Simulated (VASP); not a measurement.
# Ti (Im-3m) in VASP: settings compared

Aim: see how the results for Ti move with the level of theory and the settings. Levels: HSE06+D4, PBE+TS, PBEsol+D3(BJ)+U. Tasks: band structure, elastic constants, phonons.

Program: VASP 6.6.1. These are calculated values, not measurements. Logs are shortened: lines on timing, memory, paths and dates and some standing lists are left out, and cuts for length are marked.

## 1. Starting point

The structure is cubic, space group Im-3m (No. 229). The conventional cell has a = 3.282 Å, b = 3.282 Å, c = 3.282 Å, α = 90.00°, β = 90.00°, γ = 90.00°. Around Ti (site symmetry m-3m) lie 8 Ti at 2.84 Å.

This isn't the form of Ti at room conditions, which is hcp.

## 2. Band structure, HSE06+D4 (cell strained at random at fixed volume)

POSCAR reads:

```
Ti
1.0
   -1.6493280000      1.6412560000      1.6090680000
    1.6695800000     -1.6619210000      1.6499850000
    1.6320030000      1.6445950000     -1.6297330000
Ti
1
Direct
    0.0177360000      0.0124130000      0.0342940000
```

INCAR.step1 reads:

```
PREC = Accurate
ENCUT = 520
EDIFF = 1E-5
ISMEAR = 0
SIGMA = 0.1
LREAL = F
LASPH = T
NELM = 80
ALGO = Normal
ISIF = 2
LWAVE = T
LCHARG = F
LMAXMIX = 4
NBANDS = 12
MAXMIX = 40
GGA = PE
```

INCAR.step2 reads:

```
PREC = Accurate
ENCUT = 520
EDIFF = 1E-6
ISMEAR = 0
SIGMA = 0.1
LREAL = F
LASPH = T
NELM = 80
ALGO = Normal
ISIF = 2
LWAVE = F
LCHARG = F
LMAXMIX = 4
GGA = PE
LHFCALC = T
HFSCREEN = 0.2
PRECFOCK = Fast
IVDW = 13
NBANDS = 12
MAXMIX = 40
ISTART = 1
```

KPOINTS reads:

```
Automatic mesh
0
Gamma
  6 6 6
```

KPOINTS_OPT reads:

```
path XGY,LGZ,NGM,RG
8
line-mode
reciprocal
-0.5000000000  0.5000000000  0.0000000000  X
 0.0000000000  0.0000000000  0.0000000000  G

 0.0000000000  0.0000000000  0.0000000000  G
 0.0000000000 -0.5000000000  0.0000000000  Y

-0.5000000000  0.0000000000  0.0000000000  L
 0.0000000000  0.0000000000  0.0000000000  G

 0.0000000000  0.0000000000  0.0000000000  G
 0.0000000000  0.0000000000  0.5000000000  Z

-0.5000000000  0.5000000000  0.5000000000  N
 0.0000000000  0.0000000000  0.0000000000  G

 0.0000000000  0.0000000000  0.0000000000  G
 0.0000000000 -0.5000000000  0.5000000000  M

-0.5000000000  0.0000000000  0.5000000000  R
 0.0000000000  0.0000000000  0.0000000000  G
```

Potentials or basis: VASP PAW PBE potentials, release 64 (Ti_sv).

Launch:

```bash
> cat potpaw_PBE.64/Ti_sv/POTCAR > POTCAR
> cp INCAR.step1 INCAR
> mpirun -np 1 vasp_std > vasp.out
> cp INCAR.step2 INCAR
> mpirun -np 1 vasp_std > vasp.out
```

OUTCAR:

```text
PREC = Accurate
   ENCUT = 520
   EDIFF = 1E-6
   ISMEAR = 0
   LREAL = F
   LASPH = T
   NELM = 80
   ISIF = 2
   GGA = PE
   LHFCALC = T
   HFSCREEN = 0.2
   PRECFOCK = Fast
   IVDW = 13
   ISTART = 1

 ion  position               nearest neighbor table
   1  0.018  0.012  0.034-

  LATTYP: Found a triclinic cell.
 ALAT       =     7.3857655634
 B/A-ratio  =     0.6340186604
 C/A-ratio  =     0.3835342630
 COS(alpha) =     0.0062273844
 COS(beta)  =     0.2624989743
 COS(gamma) =     0.9495300091

  Lattice vectors:

 A1 = (   3.3362330000,  -6.5890280000,   0.0615820000)
 A2 = (   3.3189080000,  -3.3031770000,   0.0409170000)
 A3 = (  -1.6320030000,  -1.6445950000,   1.6297330000)

Analysis of symmetry for initial positions (statically):
=====================================================================
 Subroutine PRICEL returns:
 Original cell was already a primitive cell.

 Routine SETGRP: Setting up the symmetry group for a
 triclinic supercell.

 Subroutine GETGRP returns: Found  2 space group operations
 (whereof  1 operations were pure point group operations)
 out of a pool of  2 trial point group operations.

The static configuration has the point symmetry C_1 .
 The point group associated with its full space group is S_2 .

Analysis of symmetry for dynamics (positions and initial velocities):
=====================================================================
 Subroutine PRICEL returns:
 Original cell was already a primitive cell.

 Routine SETGRP: Setting up the symmetry group for a
 triclinic supercell.

 Subroutine GETGRP returns: Found  2 space group operations
 (whereof  1 operations were pure point group operations)
 out of a pool of  2 trial point group operations.

The dynamic configuration has the point symmetry C_1 .
 The point group associated with its full space group is S_2 .

 Subroutine INISYM returns: Found  2 space group operations
 (whereof  1 operations are pure point group operations),
 and found     1 'primitive' translations

----------------------------------------------------------------------------------------

                                     Primitive cell

  volume of cell :      17.6761

  direct lattice vectors                    reciprocal lattice vectors
    -1.649328000  1.641256000  1.609068000    -0.000286805  0.306275604  0.308781414
     1.669580000 -1.661921000  1.649985000     0.301032593  0.003505330  0.304989187
     1.632003000  1.644595000 -1.629733000     0.304490229  0.305940921  0.000047785

  length of vectors
     2.828975775  2.876096189  2.832694152     0.434914692  0.428545580  0.431641227

  position of ions in fractional coordinates (direct lattice)
     0.017736000  0.012413000  0.034294000

  ion indices of the primitive-cell ions
   primitive index   ion index
                 1           1

----------------------------------------------------------------------------------------

 KPOINTS: Automatic mesh

Automatic generation of k-mesh.
 Grid dimensions read from file:
 generate k-points for:    6    6    6

 Generating k-lattice:

  Cartesian coordinates                     Fractional coordinates (reciprocal lattice)
    -0.000047801  0.051045934  0.051463569     0.166666667  0.000000000  0.000000000
     0.050172099  0.000584222  0.050831531     0.000000000  0.166666667 -0.000000000
     0.050748372  0.050990153  0.000007964    -0.000000000  0.000000000  0.166666667

  Length of vectors
     0.072485782  0.071424263  0.071940205

  Shift w.r.t. Gamma in fractional coordinates (k-lattice)
     0.000000000  0.000000000  0.000000000

 Subroutine IBZKPT returns following result:
 ===========================================

 Found    112 irreducible k-points:

 Following reciprocal coordinates:
            Coordinates               Weight
  0.000000  0.000000  0.000000      1.000000
  0.166667  0.000000  0.000000      2.000000
  0.333333  0.000000  0.000000      2.000000
  0.500000 -0.000000  0.000000      1.000000
  0.000000  0.166667  0.000000      2.000000
  0.166667  0.166667 -0.000000      2.000000
[... 16 lines left out ...]
  0.333333  0.000000  0.166667      2.000000
  0.500000  0.000000  0.166667      2.000000
 [... further k-points ...]
   k-points           NKPTS =    112   k-points in BZ     NKDIM =    216   number of bands    NBANDS=     12
   number of dos      NEDOS =    301   number of ions     NIONS =      1
   total plane-waves  NPLWV =  13824
   dimension x,y,z NGX =    24 NGY =   24 NGZ =   24
   dimension x,y,z NGXF=    48 NGYF=   48 NGZF=   48
   ions per type =               1
   NGX,Y,Z   is equivalent  to a cutoff of  14.10, 13.87, 14.09 a.u.
   NGXF,Y,Z  is equivalent  to a cutoff of  28.21, 27.75, 28.17 a.u.
 SYSTEM =  unknown system
   PREC   = accura    normal or accurate (medium, high low for compatibility)
   ISTART =      1    job   : 0-new  1-cont  2-samecut
   ICHARG =      0    charge: 1-file 2-atom 10-const
   ISPIN  =      1    spin polarized calculation?
   LNONCOLLINEAR =      F non collinear calculations
   LSORBIT =      F    spin-orbit coupling
   LASPH  =      T    aspherical Exc in radial PAW
   ENCUT  =  520.0 eV  38.22 Ry    6.18 a.u.   5.26  5.35  5.27*2*pi/ulx,y,z
   NELM   =     80;   NELMIN=  2; NELMDL=  0     # of ELM steps
   EDIFF  = 0.1E-05   stopping-criterion for ELM
   LREAL  =      F    real-space projection
   EDIFFG = 0.1E-04   stopping-criterion for IOM
   NSW    =      0    number of steps for IOM
   IBRION =     -1    ionic relax: 0-MD 1-quasi-New 2-CG
   NFREE  =      0    steps in history (QN), initial steepest desc. (CG)
   ISIF   =      2    stress and relaxation
   ISYM   =      3    0-nonsym 1-usesym 2-fastsym
   POTIM  = 0.5000    time-step for ionic-motion
   TEBEG  =    0.0;   TEEND  =   0.0 temperature during run
   PSTRESS=    0.0 pullay stress
   NELECT =      12.0000    total number of electrons
   NUPDOWN=      -1.0000    fix difference up-down
   EMIN   =  10.00;   EMAX   =-10.00  energy-range for DOS
   EFERMI =   0.00;   METHOD = LEGACY
   ISMEAR =     0;   SIGMA  =   0.10  broadening in eV -4-tet -1-fermi 0-gaus
   EFERMI_NEDOS =   21; number of points for ismear=-14 and -15
   IALGO  =     38    algorithm
   IMIX   =      1    mixing-type and parameters
     AMIX     =   0.40;   BMIX     =  1.00
     AMIX_MAG =   1.60;   BMIX_MAG =  1.00
  volume/ion in A,a.u.               =      17.68       119.28
  Fermi-wavevector in a.u.,A,eV,Ry     =   1.438821  2.718977 28.166845  2.070205
  Thomas-Fermi vector in A             =   2.557745
   LORBIT       =      0    0 simple, 1 ext, 2 COOP (PROOUT), +10 PAW based schemes
   GGA     = PE    functional components
   LHFCALC =     T    Hartree Fock is set to
   PRECFOCK=fast      Normal, Fast or Accurate (Low or Medium for compatibility)
   ENCUT4O =  -1.0   cutoff for four orbital integrals eV
   NKREDX  =     1    reduce k-point grid by
   NKREDY  =     1    reduce k-point grid by
   NKREDZ  =     1    reduce k-point grid by
   AEXX    =    0.2500 exact exchange contribution
   HFSCREEN=    0.2000 screening length (either q_TF or 0.3 A-1)
   HFSCREENC=   0.2000 screening length for correlation (either q_TF or 0.3 A-1)
   ENCUTFOCK=  -1.0 apply spherical cutoff to Coloumb kernel
   IVDW    =    13    specifies the selected vdW correction
   LEPSILON=     F    determine dielectric tensor
   LRPA    =     F    only Hartree local field effects (RPA)
 non-spin polarized calculation
 Gauss-broadening in eV      SIGMA  =   0.10
  energy-cutoff  :      520.00
  volume of cell :       17.68
 maximum number of plane-waves:       484
 NGX is ok and might be reduce to    24
  NGX = 12; NGY = 12; NGZ = 12

 number of electron      12.0000000 magnetization

 Free energy of the ion-electron system (eV)
  ---------------------------------------------------
  ext. energy  EPLUGINS =         0.00000000
  ---------------------------------------------------
  free energy    TOTEN  =        -9.27369237 eV

  energy without entropy =       -9.26636827  energy(sigma->0) =       -9.27003032

 E-fermi :   7.9435     XC(G=0):  -9.3971

 val. band max:        7.8956530651   @ k =   0.5000   0.3333   0.0000
 cond. band min:       7.9718889067   @ k =   0.5000   0.1667   0.3333
 fundamental gap:      0.0762358416
 Fermi energy:         7.9435095328

 k-point     1 :       0.0000    0.0000    0.0000
  band No.  band energies     occupation
      1     -53.7411      2.00000
      2     -27.9581      2.00000
      3     -27.9150      2.00000
      4     -27.9101      2.00000
      5       0.7372      2.00000
      6       9.4127      0.00000
      7       9.4949      0.00000
      8       9.7054      0.00000
      9      11.2395      0.00000
     10      11.3495      0.00000
     11      25.9547      0.00000
     12      26.0587      0.00000

 k-point     2 :       0.1667    0.0000    0.0000
  band No.  band energies     occupation
      1     -53.7072      2.00000
      2     -28.0963      2.00000
      3     -27.9941      2.00000
      4     -27.9314      2.00000
      5       1.7771      2.00000
      6       9.0693      0.00000
      7       9.3018      0.00000
      8      10.1300      0.00000
      9      10.9451      0.00000
     10      11.2614      0.00000
     11      24.7870      0.00000
     12      25.5624      0.00000

 k-point     3 :       0.3333    0.0000    0.0000
  band No.  band energies     occupation
      1     -53.6389      2.00000
      2     -28.4459      2.00000
      3     -28.0958      2.00000
      4     -27.9399      2.00000
      5       4.0770      2.00000
      6       8.1477      0.00387
      7       8.3337      0.00000
      8      11.1564      0.00000
      9      11.3834      0.00000
     10      11.8435      0.00000
     11      20.3662      0.00000
     12      23.0525      0.00000
[... 286 lines left out ...]
 k-point    23 :       0.3333    0.0000    0.1667
  band No.  band energies     occupation
      1     -53.6053      2.00000
      2     -28.5217      2.00000
      3     -28.1750      2.00000
      4     -28.0069      2.00000
      5       5.4246      2.00000
      6       7.5688      2.00000
      7       8.0219      0.26763
      8      11.0642      0.00000
      9      11.6332      0.00000
     10      13.5366      0.00000
     11      18.4210      0.00000
     12      20.9794      0.00000

 k-point    24 :       0.5000    0.0000    0.1667
  band No.  band energies     occupation
      1     -53.6048      2.00000
      2     -28.5269      2.00000
      3     -28.1714      2.00000
      4     -28.0080      2.00000
      5       5.4374      2.00000
      6       7.5531      2.00000
      7       8.0265      0.24048
      8      11.0458      0.00000
      9      11.6809      0.00000
     10      13.5350      0.00000
     11      18.3800      0.00000
     12      21.0060      0.00000

 [... further k-points ...]

------------------------ aborting loop because EDIFF is reached ----------------------------------------

  DFT-D4 for vdW energy calculation

  Edisp (eV):   -0.18917

  FORCE on cell =-STRESS in cart. coord.  units (eV):
  Direction    XX          YY          ZZ          XY          YZ          ZX
  --------------------------------------------------------------------------------------
  -------------------------------------------------------------------------------------
  Total      -0.50006    -0.49740    -0.50426    -0.00214    -0.04593     0.01409
  in kB     -45.32553   -45.08510   -45.70700    -0.19389    -4.16314     1.27753
  external pressure =      -45.37 kB  Pullay stress =        0.00 kB

 VOLUME and BASIS-vectors are now :
 -----------------------------------------------------------------------------
  energy-cutoff  :      520.00
  volume of cell :       17.68
      direct lattice vectors                 reciprocal lattice vectors
    -1.649328000  1.641256000  1.609068000    -0.000286805  0.306275604  0.308781414
     1.669580000 -1.661921000  1.649985000     0.301032593  0.003505330  0.304989187
     1.632003000  1.644595000 -1.629733000     0.304490229  0.305940921  0.000047785

 POSITION                                       TOTAL-FORCE (eV/Angst)
 -----------------------------------------------------------------------------------
      0.04744      0.06488     -0.00687         0.000000      0.000000      0.000000
 -----------------------------------------------------------------------------------
    total drift:                                0.000014      0.000006      0.000003

  FREE ENERGIE OF THE ION-ELECTRON SYSTEM (eV)
  ---------------------------------------------------
  free  energy   TOTEN  =        -9.4628595520 eV

  energy  without entropy=       -9.4555354572  energy(sigma->0) =       -9.45919750
```

Wall time 20 min (1 thread of Intel Xeon 6975P-C (Granite Rapids), shared host); peak memory 0.31 GiB.

Results:

| Item | Value |
| --- | --- |
| Free energy | -9.4629 eV |
| Pressure | -4.5 GPa |
| Band gap along the path | none (metal or under the smearing width) |
| Dispersion energy per atom | -0.189 eV |

Levels at the corners of the path, in eV from the Fermi level:
```tsv
point	band 2	band 3	band 4	band 5	band 6	band 7	band 8	band 9
X	-36.56	-36.06	-35.86	-3.02	-0.25	0.57	3.29	3.63
Γ	-35.90	-35.86	-35.85	-7.21	1.47	1.55	1.76	3.30
Γ	-35.90	-35.86	-35.85	-7.21	1.47	1.55	1.76	3.30
Y	-36.55	-36.06	-35.86	-3.01	-0.35	0.61	3.36	3.67
L	-36.56	-36.09	-35.88	-2.99	-0.26	0.93	3.34	3.59
Γ	-35.90	-35.86	-35.85	-7.21	1.47	1.55	1.76	3.30
Γ	-35.90	-35.86	-35.85	-7.21	1.47	1.55	1.76	3.30
Z	-36.55	-36.08	-35.88	-3.00	-0.06	0.79	3.22	3.55
N	-36.33	-36.32	-36.30	-2.71	-2.69	4.57	4.68	4.70
Γ	-35.90	-35.86	-35.85	-7.21	1.47	1.55	1.76	3.30
Γ	-35.90	-35.86	-35.85	-7.21	1.47	1.55	1.76	3.30
M	-36.55	-36.07	-35.87	-3.01	-0.42	0.64	3.41	3.68
R	-36.56	-36.09	-35.88	-2.99	-0.20	0.88	3.29	3.58
Γ	-35.90	-35.86	-35.85	-7.21	1.47	1.55	1.76	3.30
```

Caveat: the k mesh is coarse (spacing up to 0.46 Å⁻¹), so the values aren't converged, least of all with exact exchange; the PAW data sets were made with another functional, which shifts forces and pressure a little; pairwise dispersion overbinds metals, which lowers pressure and volume.

(Continued in part 2 of 2.)
